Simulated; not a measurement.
**Point defect: C on a Ga site in GaAs**

All numbers below come from DFT LDA, scalar-relativistic, plane waves, PAW. Settings: 420 eV cutoff, 1×1×1 k-mesh, Gaussian smearing of 0.02 eV, collinear spin in charge 0 alone.

Host crystal, relaxed:

```xyz
2
Lattice="0.0000 2.8017 2.8017 2.8017 0.0000 2.8017 2.8017 2.8017 0.0000" Properties=species:S:1:pos:R:3 pbc="T T T"
Ga    0.0000    0.0000    0.0000
As    4.2025    4.2025    4.2025
```

Supercell of 32 atoms, rows in host cell vectors: 1 1 -3; -3 1 1; 1 1 1. Atoms relax at the host's cell from a start displaced at random by 0.06 Å near the defect, so other minima may exist. The cell is small, so energies carry finite-size errors of tenths of an eV. The zone centre alone is far too coarse a mesh for this cell, so the numbers show that error and aren't the defect's converged properties. The host's Kohn–Sham gap is 0.49 eV.

Defect: C on a Ga site, charge +1.

Command:

```bash
dft run input.yaml --threads 4 --pin off --max-ram 8192MiB --backend cpu --events-out ev --progress --plain --runs-dir out
```

The input:

```yaml
crystal:
  lattice:
    - [-5.6033815718, -5.6033815718, 5.6033815718]
    - [5.6033815718, -5.6033815718, -5.6033815718]
    - [5.6033815718, 5.6033815718, 5.6033815718]
  atoms:
    - { symbol: C, position: [0.2466821845, 0.7499947133, 0.0029763718] }
    - { symbol: Ga, position: [0.0068490283, 0.7497477207, 0.2467899612] }
    - { symbol: Ga, position: [0.4964111666, 0.5085634892, -4.51394e-05] }
    - { symbol: Ga, position: [0.2496898207, 0.5067145367, 0.2467359586] }
    - { symbol: Ga, position: [0.0039371262, 0.5040363898, 0.5131225483] }
    - { symbol: Ga, position: [0.7485252582, 0.7498943955, 0.5008434509] }
    - { symbol: Ga, position: [0.4954413261, 0.7497994191, 0.7588692791] }
    - { symbol: Ga, position: [0.0084472123, -0.0035514318, -7.93491e-05] }
    - { symbol: Ga, position: [0.7508799728, 0.251088799, 0.0020148666] }
    - { symbol: Ga, position: [0.4909110734, 0.2376745845, 0.2411416009] }
    - { symbol: Ga, position: [0.2497064271, 0.248629688, 0.5008294717] }
    - { symbol: Ga, position: [0.0029674876, 0.2618496003, 0.7532313188] }
    - { symbol: Ga, position: [0.7617110407, 0.5028834069, 0.7530902914] }
    - { symbol: Ga, position: [0.7376666435, -0.0091323582, 0.2410633486] }
    - { symbol: Ga, position: [0.4925038707, -0.0074426975, 0.4896075625] }
    - { symbol: Ga, position: [0.2496866557, -0.0045987529, 0.7587732738] }
    - { symbol: As, position: [0.2498553283, 0.7483128142, 0.7883100208] }
    - { symbol: As, position: [0.0347984012, 0.7454350749, -0.0068607684] }
    - { symbol: As, position: [0.5067690715, 0.5013477929, 0.7483182526] }
    - { symbol: As, position: [0.2493691017, 0.5387553153, -4.3077e-06] }
    - { symbol: As, position: [0.0015713858, 0.5015794594, 0.2554478857] }
    - { symbol: As, position: [0.7544071614, 0.7496919453, 0.2472370009] }
    - { symbol: As, position: [0.4978183096, 0.7496909166, 0.503551863] }
    - { symbol: As, position: [0.0012965027, 0.0068400697, 0.7483188634] }
    - { symbol: As, position: [0.7449522121, 0.2449475733, 0.7424930105] }
    - { symbol: As, position: [0.4980806361, 0.2552140602, -0.0032931756] }
    - { symbol: As, position: [0.2496862585, 0.2543550984, 0.2472477409] }
    - { symbol: As, position: [-0.0073653788, 0.2442712026, 0.4912463607] }
    - { symbol: As, position: [0.7442091035, 0.4928208072, 0.4912201057] }
    - { symbol: As, position: [0.7551645356, -0.0016881685, -0.0032995767] }
    - { symbol: As, position: [0.46473564, -0.0362364903, 0.2098122804] }
    - { symbol: As, position: [0.2496867218, -0.0020154822, 0.5035826404] }
  host:
    lattice:
      - [0.0, 2.8016907859, 2.8016907859]
      - [2.8016907859, 0.0, 2.8016907859]
      - [2.8016907859, 2.8016907859, 0.0]
    atoms:
      - { symbol: Ga, position: [0.0, 0.0, 0.0] }
      - { symbol: As, position: [0.75, 0.75, 0.75] }
total_charge: 1
basis:
  ecutwfc: 420
  xc_grid: 2
kpoints:
  mp_grid: { grid: [1, 1, 1], shift: [0.0, 0.0, 0.0] }
hamiltonian:
  xc: lda
scf:
  occupations: { method: gaussian, width: 0.02 }
output:
  forces: true
  stress: false
  eigenvalues: true
  charged_corrections:
    defect_position: [0.25, 0.75, 0.0]
    epsilon: [[15.8256, 0.0, 0.0], [0.0, 15.8256, 0.0], [0.0, 0.0, 15.8256]]
relax:
  adjacent_minimum: "off"
  f_tol: 0.025
  max_steps: 45
```

From the output:

```
Warning: RAYON_NUM_THREADS=4 ignored (pool sized by the plan → 4); use --threads N
Crystal: 32 atoms, lattice volume = 703.737 Å³
Basis set: ecut = 420 eV, 13811 PW (Γ), exchange–correlation on 144×144×144 points (8 copies of the dense FFT grid, shifted against one another)
Bands: 263, of which v1, the nominal top of the filled ones, is band 219 counted from 1 (218 counted from 0)
Symmetry: 1 space group operations
Space group: P1 (ITA 1), of the structure as read, at distance tolerance 8.9e-5 Å
k-points: 1
relax step   1: F+E_penalty+E_count = -132236.10380490 eV  Δ(F+E_penalty+E_count) = +0.000e0 eV  max|allowed force component| = 4.619e-1 eV/Å  Δτ_max = 0.0000 Å
relax step   2: F+E_penalty+E_count = -132236.16483043 eV  Δ(F+E_penalty+E_count) = -6.103e-2 eV  max|allowed force component| = 1.891e-1 eV/Å  Δτ_max = 0.0474 Å
relax step   3: F+E_penalty+E_count = -132236.17174478 eV  Δ(F+E_penalty+E_count) = -6.914e-3 eV  max|allowed force component| = 6.739e-2 eV/Å  Δτ_max = 0.0137 Å
relax step   4: F+E_penalty+E_count = -132236.17240654 eV  Δ(F+E_penalty+E_count) = -6.618e-4 eV  max|allowed force component| = 1.655e-2 eV/Å  Δτ_max = 0.0047 Å
SCF converged after 5 iterations
Free energy (F): -132236.172407 eV
E sigma→0 (E₀):  -132236.172407 eV
Fermi energy:    8.082650 eV
```

The relaxation gained 0.07 eV in 4 steps. Time: 22 s on 4 threads of Intel(R) Xeon(R) Processor @ 2.70GHz, on a shared host, peak memory 0.93 GiB.